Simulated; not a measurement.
# BaO (P6_3/mmc), a sublattice moved along a line

All numbers below come from DFT PBE, scalar-relativistic, plane waves, PAW. The runs took a 420 eV cutoff, a Γ-centred 9×9×4 mesh and Gaussian smearing (0.05 eV). Spin–orbit coupling is left out, which matters for the heavy elements here. No spin polarisation. Energies are free energies at this smearing, counted from the undisturbed cell; pressure is positive in compression.

Reference structure (as given, not relaxed at this level; it stands at -0.3 GPa; this form isn't the usual structure):

```
Ba O
1.0
     3.81863    0.00000    0.00000
    -1.90932    3.30703    0.00000
     0.00000    0.00000    6.65420
Ba O
2 2
Direct
  0.33333 0.66667 0.25000
  0.66667 0.33333 0.75000
  0.00000 0.00000 0.50000
  0.00000 0.00000 0.00000
```

Every Ba atom is moved by x along the Cartesian unit vector (0.000, -0.798, 0.602); the cell and all other atoms stay fixed.

| x (Å) | ΔE (meV/cell) | force along x on the moved atoms (eV/Å) | pressure (GPa) | gap on the mesh (eV) |
| --- | --- | --- | --- | --- |
| -0.1000 | ? | 0.28 | ? | 2.59 |
| -0.0500 | 3.4 | 0.14 | -0.3 | 2.56 |
| 0.0000 | 0.0 | 0.00 | -0.3 | 2.55 |
| 0.0750 | 7.8 | -0.21 | -0.2 | 2.57 |

Q: Give the withheld values.

A: ΔE (meV/cell) at x (Å) = -0.1000: 13.9; pressure (GPa) at x (Å) = -0.1000: -0.1.

Run times: 4 of the runs behind this (PBE single point; inputs of 4 atoms) took 3.5 to 16 s of wall time each, on one thread (processor not recorded). Launch command: `dft run input.yaml --threads 1 --pin off --max-ram 1228MiB --backend cpu --events-out ev --progress --plain --runs-dir out`. The program was a development build.
